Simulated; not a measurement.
Calculated electrostatic potentials at the B nuclei for B₁₃C₂

Cell: a computed structure from the Materials Project (it need not be an observed phase), taken as it stands.

Space group R-3m:H (No. 166); a = 5.6487, c = 12.0875 Å, γ = 120.00°.

| site | Wyckoff | site symmetry | x | y | z |
| --- | --- | --- | --- | --- | --- |
| B1 | 3b | -3m | 0.0000 | 0.0000 | 0.5000 |
| B2 | 18h | .m | 0.1616 | 0.8384 | 0.6418 |
| B8 | 18h | .m | 0.8946 | 0.1054 | 0.1132 |
| C | 6c | 3m | 0.0000 | 0.0000 | 0.6188 |

One atom of each set is listed; the run and its k-mesh use a cell of 15 atoms with edges of 5.18, 5.18, 5.18 Å.

Method: Kohn–Sham DFT, PBE, plane waves and PAW, scalar-relativistic, 420 eV cutoff, Γ-centred 7×7×7 k-points, Fermi–Dirac smearing 0.05 eV.

The potential at a nucleus is that of all electrons and the other nuclei. A higher potential binds the core electrons more strongly, so differences between sites of one element are the initial-state part of core-level shifts.

Task: Rank the B sites by the potential at the nucleus, lowest first, and give each against the lowest.
A. B2: 1 C at 1.61 Å, 5 B at 1.78–1.81 Å
B. B1: 2 C at 1.44 Å, angle 180°
C. B8: 6 B at 1.76–1.81 Å

Result: C (0.00 V), A (0.28 V), B (0.58 V).

The largest force is 0.3 eV/Å, so the atoms aren't at the calculated equilibrium and relaxing them would move these values.

Cost: a run of the calculation behind this (15 atoms in its input) took 16 s of wall time on one thread of Arm Neoverse V1. The command was `dft run input.yaml --threads 1 --pin off --max-ram 2560MiB --backend cpu --events-out ev --progress --plain --runs-dir out`. The host was shared, and the program was a development build.
